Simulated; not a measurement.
## RbNaO: ab initio molecular dynamics

The calculation used an electronic-structure code, DFT PBE, scalar-relativistic, plane waves, PAW. Settings: plane waves to 420 eV, k-mesh 2×2×2 (shifted by 0.5, 0.5, 0.5 steps), Fermi–Dirac smearing 0.02 eV. The mesh is coarse. No spin polarisation.

18 atoms, starting at 1.00 times the perfect crystal's volume (space group P4/nmm, the cell as given, not relaxed at this level); Nosé–Hoover thermostat at 200 K, fixed cell; 44 steps of 1 fs. The run is short and not equilibrated.

First frame:

```yaml
crystal:
  lattice:
    - [-4.05017, 4.05017, 0.00000]
    - [0.00000, 0.00000, -6.49398]
    - [-4.05017, -8.10035, 0.00000]
  atoms:
    - { symbol: Rb, position: [0.00000, 0.35694, 0.50000] }
    - { symbol: Rb, position: [0.33333, 0.35694, 0.16667] }
    - { symbol: Rb, position: [0.66667, 0.35694, 0.83333] }
    - { symbol: Rb, position: [0.50000, 0.64306, 0.50000] }
    - { symbol: Rb, position: [0.83333, 0.64306, 0.16667] }
    - { symbol: Rb, position: [0.16667, 0.64306, 0.83333] }
    - { symbol: Na, position: [0.33333, 0.00000, 0.66667] }
    - { symbol: Na, position: [0.66667, 0.00000, 0.33333] }
    - { symbol: Na, position: [0.00000, 0.00000, 0.00000] }
    - { symbol: Na, position: [0.16667, 0.00000, 0.33333] }
    - { symbol: Na, position: [0.50000, 0.00000, 0.00000] }
    - { symbol: Na, position: [0.83333, 0.00000, 0.66667] }
    - { symbol: O, position: [0.50000, 0.19351, 0.50000] }
    - { symbol: O, position: [0.83333, 0.19351, 0.16667] }
    - { symbol: O, position: [0.16667, 0.19351, 0.83333] }
    - { symbol: O, position: [0.00000, 0.80649, 0.50000] }
    - { symbol: O, position: [0.33333, 0.80649, 0.16667] }
    - { symbol: O, position: [0.66667, 0.80649, 0.83333] }
```

```yaml
Mean_temperature_over_the_second_half: 122 K
Mean_pressure_over_the_second_half_kinetic_part_included: 2.5 GPa
Mean_potential_energy_above_the_perfect_crystal_as_given_at_volume_ratio_1;_besides_heat_the_difference_comes_from_the_crystal's_own_forces_of_up_to_0.10_eV/Å_and_pressure_of_2.3_GPa;_its_own_run_had_another_smearing_without_effect_beside_its_gap: 10 meV/atom
Drift_of_the_conserved_energy_over_the_run: 0.0027 meV/atom
Mean-square_drift_of_Na_from_first_to_last_step_mean_shift_of_all_atoms_removed: 0.01 Å²
Mean-square_drift_of_O_from_first_to_last_step_mean_shift_of_all_atoms_removed: 0.01 Å²
Mean-square_drift_of_Rb_from_first_to_last_step_mean_shift_of_all_atoms_removed: 0.02 Å²
```

Pair distribution functions g(r), second half of the run, up to half the cell's height:

```
r (Å) Na-O
 2.15   0.0
 2.25   3.9
 2.35  10.4
 2.45  15.3
 2.55   0.0
 2.65   0.0
```

Along the run (potential energy from its first value; pressure with the kinetic part):

```tsv
t (fs)	T (K)	ΔE_pot (meV/atom)	P (GPa)
0.0	200	0.0	2.4
1.0	200	0.0	2.4
2.0	199	0.1	2.4
3.0	198	0.3	2.4
4.0	196	0.4	2.4
5.0	195	0.6	2.4
6.0	193	0.9	2.4
7.0	190	1.2	2.5
8.0	188	1.5	2.5
9.0	185	1.9	2.5
10.0	182	2.3	2.5
11.0	178	2.7	2.5
12.0	175	3.1	2.5
13.0	171	3.6	2.5
14.0	167	4.0	2.5
15.0	163	4.5	2.5
16.0	159	5.0	2.5
17.0	156	5.5	2.5
18.0	152	5.9	2.5
19.0	148	6.4	2.5
20.0	144	6.8	2.5
21.0	141	7.3	2.5
22.0	138	7.7	2.5
23.0	134	8.1	2.5
24.0	131	8.5	2.5
25.0	129	8.8	2.5
26.0	126	9.1	2.5
27.0	124	9.4	2.5
28.0	122	9.6	2.5
29.0	120	9.9	2.5
30.0	119	10.0	2.5
31.0	118	10.2	2.5
32.0	117	10.3	2.5
33.0	117	10.4	2.5
34.0	116	10.5	2.5
35.0	116	10.5	2.5
36.0	116	10.5	2.5
37.0	117	10.5	2.5
38.0	117	10.5	2.5
39.0	118	10.4	2.5
40.0	118	10.3	2.5
41.0	119	10.3	2.5
42.0	120	10.2	2.5
43.0	121	10.1	2.5
44.0	122	10.0	2.5
```

Wall-clock times with 18 atoms in the input: PBE single point, 2.8 s; PBE dynamics run, 56 s. They ran on 4 threads (processor not recorded). Launch command: `dft run input.yaml --threads 4 --pin off --max-ram 5120MiB --backend cpu --events-out ev --progress --plain --runs-dir out`. The times give a sense of scale, and aren't a controlled comparison. The program was a development build.
